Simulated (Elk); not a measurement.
# Zn in Elk: further runs, part 2 of 2

Elk 11.2.3 (patched build). Earlier steps stand in the parts before.

**3. Single point, PBE (the (0 0 1) slab of Zn, cut from the database cell, not relaxed)**

The input, elk.in:

```
tasks
  0
  33
  43
  53

xctype
  20

rgkmax
  8.0

gmaxvr
  14.0

lmaxapw
  9

lmaxo
  8

nrmtscf
  1.5

nempty
  8

epspot
  1e-06

epsengy
  1e-05

maxscl
  120

stype
  3

swidth
  0.001837466

tforce
  .true.

plot3d
  0 0 0
  1 0 0
  0 1 0
  0 0 1
  10 10 98

tshift
  .false.

sppath
  './'

avec
  5.03573849794 0.00000000000 0.00000000000
  -2.51786924901 4.36107746606 0.00000000000
  0.00000000000 0.00000000000 51.71566242110

atoms
  1
  'Zn.in'
  6
  0.6666666667 0.3333333334 0.2740551947   0.000 0.000 0.000
  0.3333333333 0.6666666666 0.3644331168   0.000 0.000 0.000
  0.6666666667 0.3333333334 0.4548110389   0.000 0.000 0.000
  0.3333333333 0.6666666666 0.5451889611   0.000 0.000 0.000
  0.6666666667 0.3333333334 0.6355668832   0.000 0.000 0.000
  0.3333333333 0.6666666666 0.7259448053   0.000 0.000 0.000

ngridk
  8 8 1
```

The input, Zn.in:

```
 'Zn'                                       : spsymb
 'zinc'                                     : spname
  -30.0000                                  : spzn
   119233.3130                              : spmass
  0.365148E-06    2.3600    37.9880    500    : rminsp, rmt, rmaxsp, nrmt
  10                                        : nstsp
   1   0   1   2.00000  T                   : nsp, lsp, ksp, occsp, spcore
   2   0   1   2.00000  T
   2   1   1   2.00000  T
   2   1   2   4.00000  T
   3   0   1   2.00000  T
   3   1   1   2.00000  F
   3   1   2   4.00000  F
   3   2   2   4.00000  F
   3   2   3   6.00000  F
   4   0   1   2.00000  F
   1                                        : apword
    0.1500   0  F                           : apwe0, apwdm, apwve
   0                                        : nlx
   5                                        : nlorb
   0   2                                    : lorbl, lorbord
    0.1500   0  F                           : lorbe0, lorbdm, lorbve
    0.1500   1  F
   1   2                                    : lorbl, lorbord
    0.1500   0  F                           : lorbe0, lorbdm, lorbve
    0.1500   1  F
   2   2                                    : lorbl, lorbord
    0.1500   0  F                           : lorbe0, lorbdm, lorbve
    0.1500   1  F
   1   2                                    : lorbl, lorbord
    0.1500   0  F                           : lorbe0, lorbdm, lorbve
   -3.0221   0  T
   2   2                                    : lorbl, lorbord
    0.1500   0  F                           : lorbe0, lorbdm, lorbve
   -0.3778   0  T
```

Potentials or basis: APW+lo.

Run with:

```console
OMP_NUM_THREADS=8 elk
```

INFO.OUT:

```text
┌─────────────────────────┐
│ Elk code version 11.2.3 │
└─────────────────────────┘

All units are atomic (Hartree, Bohr, etc.)

┌─────────────────────────────────────────────────┐
│ Ground-state run starting from atomic densities │
└─────────────────────────────────────────────────┘

Lattice vectors :
   5.035738498       0.000000000       0.000000000
  -2.517869249       4.361077466       0.000000000
   0.000000000       0.000000000       51.71566242

Reciprocal lattice vectors :
   1.247718743      0.7203707520      -0.000000000
   0.000000000       1.440741504       0.000000000
   0.000000000      -0.000000000      0.1214948241

Unit cell volume      :    1135.740368
Brillouin zone volume :   0.2184039771

Muffin-tin inner radius fraction :   0.1000000000E-01

Nuclei treated as point charges

Species : 1 (Zn)
 parameters loaded from : Zn.in
 name : zinc
[... 278 lines left out ...]
└──────────────────────────────┘

Warning : core states of species 1 leak from the muffin-tin :   0.1011752805E-03

Wrote STATE.OUT

Warning : forces can be off the total's slope at a low rgkmax or by a GGA

Forces :
 species :    1 (Zn)
  atom :    1
   Hellmann-Feynman          :     0.00000000   -0.00000000    0.01567180
   IBS                       :    -0.00000000    0.00000000   -0.01679148
   total force               :    -0.00000000   -0.00000000   -0.00111968
   total magnitude           :     0.00111968
  atom :    2
   Hellmann-Feynman          :     0.00000000    0.00000000    0.04236467
   IBS                       :    -0.00000000   -0.00000000   -0.03769893
   total force               :    -0.00000000    0.00000000    0.00466573
   total magnitude           :     0.00466573
  atom :    3
   Hellmann-Feynman          :     0.00000000   -0.00000000   -0.03517158
   IBS                       :     0.00000000    0.00000000    0.03396376
   total force               :     0.00000000    0.00000000   -0.00120782
   total magnitude           :     0.00120782
  atom :    4
   Hellmann-Feynman          :     0.00000000    0.00000000    0.03517158
   IBS                       :    -0.00000000   -0.00000000   -0.03396376
   total force               :    -0.00000000   -0.00000000    0.00120782
   total magnitude           :     0.00120782
  atom :    5
   Hellmann-Feynman          :    -0.00000000   -0.00000000   -0.04236467
   IBS                       :     0.00000000    0.00000000    0.03769893
   total force               :     0.00000000   -0.00000000   -0.00466573
   total magnitude           :     0.00466573
  atom :    6
   Hellmann-Feynman          :     0.00000000    0.00000000   -0.01567180
   IBS                       :     0.00000000   -0.00000000    0.01679148
   total force               :     0.00000000   -0.00000000    0.00111968
   total magnitude           :     0.00111968
```

stdout:

```text
┌─────────────────────────────────┐
│ Elk code version 11.2.3 started │
└─────────────────────────────────┘

Info(readinput): the functional depends on the density's gradient
 twice the muffin-tin radial points are taken where nrmtscf is not given

┌──────────────────┐
│ Current task : 0 │
└──────────────────┘

┌───────────────────┐
│ Current task : 33 │
└───────────────────┘

Info(rhoplot): 3D density plot written to RHO3D.OUT

┌───────────────────┐
│ Current task : 43 │
└───────────────────┘

Info(potplot):
 3D Coulomb potential plot written to VCL3D.OUT
 3D exchange-correlation potential plot written to VXC3D.OUT

┌───────────────────┐
│ Current task : 53 │
└───────────────────┘

Info(elfplot): 3D ELF plot written to ELF3D.OUT

┌──────────────────┐
│ Elk code stopped │
└──────────────────┘
```

EQATOMS.OUT:

```text
Species :    1 (Zn)
 atom    1 is equivalent to atom(s)
   1   6
 atom    2 is equivalent to atom(s)
   2   5
 atom    3 is equivalent to atom(s)
   3   4
 atom    4 is equivalent to atom(s)
   3   4
 atom    5 is equivalent to atom(s)
   2   5
 atom    6 is equivalent to atom(s)
   1   6
```

Wall time 45 s (8 threads of Arm Neoverse V2, shared host); peak memory 0.69 GiB.

What came out:

* Free energy: -293248.2303 eV
* Largest force: 0.240 eV/Å
* Band gap on the k mesh: none (metal or under the smearing width)
* Work function: 4.18 eV
* Density of states at the Fermi level: 2.60 states/eV per cell

Forces in eV/Å, atoms in the order of the input:
```
Zn   0.000  0.000 -0.058
Zn   0.000  0.000  0.240
Zn   0.000  0.000 -0.062
Zn   0.000  0.000  0.062
Zn   0.000  0.000 -0.240
Zn   0.000  0.000  0.058
```

Caveat: levels beside a vacuum are less certain in this program; with lmaxo under 10 this program's forces and energies of distorted or low-symmetry cells aren't converged; forces at this basis size can be off by some per cent; some core charge leaks from the spheres.
